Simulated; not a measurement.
Space group P6_3/mmc (No. 194). a = 3.947 Å, b = 3.947 Å, c = 4.932 Å, α = 90.00°, β = 90.00°, γ = 120.00°
```csv
atom,site,symmetry,x,y,z
Co,2d,-6m2,0.6667,0.3333,0.2500
Co,2a,-3m.,0.0000,0.0000,0.5000
Ge,2c,-6m2,0.3333,0.6667,0.2500
```

Equation of state of this Co$_{2}$Ge structure (not necessarily the ground state), with shape and atoms relaxed at each volume where symmetry leaves them free. It has no gap at any of these volumes. Method: DFT PBEsol, scalar-relativistic, plane waves, PAW.

Plane waves to 420 eV, a k mesh through Γ of 12×12×8 on the computed 6-atom cell and Gaussian smearing (0.10 eV); no spin polarisation.

| V (Å³/atom) | E − E(largest V) (meV/atom) | P (GPa) |
| --- | --- | --- |
| 9.760 | 79.04 | 39.67 |
| 10.093 | 10.20 | 27.06 |
| 10.426 | -34.57 | 16.45 |
| 10.759 | -59.10 | 7.52 |
| 11.091 | -66.58 | 0.00 |
| 11.424 | -59.70 | -6.33 |
| 11.757 | -40.75 | -11.65 |
| 12.201 | 0.00 | -17.43 |

**Question.** Fit a third-order Birch–Murnaghan equation to E(V).

**Answer.** V0 = 11.09 Å³/atom, B0 = 230 GPa, B0' = 4.7.

Spin polarisation was left out, and a magnetic state may lie lower.

Wall-clock times with 6 atoms in the input, where recorded: PBEsol fixed-volume relaxation (7 runs), 2 to 2.5 min each; PBEsol cell relaxation, 2.8 min. They ran on one thread of Arm Neoverse N1. Each time covers all that its run computed. The hosts were shared, and the program was a development build.
